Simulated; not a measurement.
How far is PAW off for MnAu?

```
Mn Au
1.0
     3.18872    0.00000    0.00000
     0.00000    3.18872    0.00000
     0.00000    0.00000    3.30986
Mn Au
1 1
Direct
  0.50000 0.50000 0.50000
  0.00000 0.00000 0.00000
```

Atom numbers follow the list: Mn1, Au2.

Structure from Materials Project entry mp-12675 (possibly hypothetical), not relaxed further.

Other magnetic orders may lie lower; this is the state that the run reached.

Spin–orbit coupling is left out, though it moves levels of the heavy atoms by tenths of an eV or more.

Methods: DFT, PBE, PAW with the program's default frozen-core files, scalar-relativistic; DFT, PBE, all-electron PAW with datasets made for the crystal, scalar-relativistic; DFT, PBE, all-electron LAPW, scalar-relativistic.

For PAW: a Γ-centred 10×10×10 k mesh, Fermi–Dirac smearing of 0.03 eV, cutoff 420 eV, spin-polarised from start moments Mn1 4 μB. The crystal-made all-electron datasets (AE datasets) take a cutoff of 260 eV at this cell. LAPW targets a basis error of 0.25 meV/atom. The runs share mesh, smearing and spin set-up. Plane-wave (PAW) pressures include the program's estimate of the Pulay term.

Stress and pressure are positive in compression.

```json
{"method": "PAW", "moment of the cell (μB)": "4.19", "site moments (μB)": "Mn1 4.00, Au2 0.10", "symmetry operations kept": "16", "pressure (GPa)": "-1.01"}
{"method": "AE datasets", "moment of the cell (μB)": "4.19", "site moments (μB)": "Mn1 4.00, Au2 0.10", "symmetry operations kept": "16", "pressure (GPa)": "-1.01"}
{"method": "LAPW", "moment of the cell (μB)": "4.19", "site moments (μB)": "Mn1 4.06, Au2 0.08", "symmetry operations kept": "16", "pressure (GPa)": "-1.01"}
```

Question: Can the differences be read as the error of the PAW files?

Answer: Yes, as far as these numbers show: moments and symmetry agree, so the runs reached one state, and PAW's pressure is off by 0.00 GPa.

Timing: 3 timed runs behind this (inputs of 2 atoms) needed 28 s to 2.2 min of wall time each, on one thread of Arm Neoverse V2. Launch command: `dft run input.yaml --threads 1 --pin off --max-ram 3072MiB --backend cpu --events-out ev --progress --plain --runs-dir out`. The hosts were shared, so the times are rough. The program was a development build.
